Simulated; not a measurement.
## One structure, 3 elements: TiRu, ZrRu, HfRu

Plane-wave DFT with scalar-relativistic PAW potentials, cutoff 500 eV, Γ-centred meshes chosen by cell and gap, Gaussian smearing with energies taken to zero width. Every cell was relaxed (cell and atoms) in a run of its own, within the symmetry of its start. Functional: r2SCAN.

All members share space group Pm-3m and the same sites; only the element on one set of sites changes (Ti, Zr, Hf). Members needn't be the stable form of their composition. Energies over the elements, where given, are against the elements' standard states in the same functional (H₂, N₂, O₂ and halogens uncorrected, Hg as a solid). The first member:

Space group Pm-3m (No. 221). a = 3.066 Å, b = 3.066 Å, c = 3.066 Å, α = 90.00°, β = 90.00°, γ = 90.00°
```json
{"atom": "Ti", "site": "1b", "symmetry": "m-3m", "x": "0.5000", "y": "0.5000", "z": "0.5000"}
{"atom": "Ru", "site": "1a", "symmetry": "m-3m", "x": "0.0000", "y": "0.0000", "z": "0.0000"}
```

How do size, gap and binding change down the group?

| compound | V (Å³/atom) | a (Å) | energy over elements (eV/atom) |
| --- | --- | --- | --- |
| TiRu | 14.41 | 3.066 | -0.846 |
| ZrRu | 17.31 | 3.259 | -0.726 |
| HfRu | 16.86 | 3.231 | -0.864 |

Over the series the volume has no steady trend down the group (least for Ti); all are metallic on the mesh; binding against the elements is strongest for Hf. Hf is no larger than Zr here (16.86 against 17.31 Å³/atom), as one expects from the lanthanide contraction and relativistic shrinking of 6s.

Spin-orbit coupling is left out, which matters for the bands of heavy elements.

Timing: 7 timed runs behind this (inputs of 2 atoms) took 15 to 52 s of wall time each (median 31 s), on 1 to 4 threads of Arm Neoverse V1 or Arm Neoverse V2 (where recorded). Some hosts were shared, and the program was a development build.
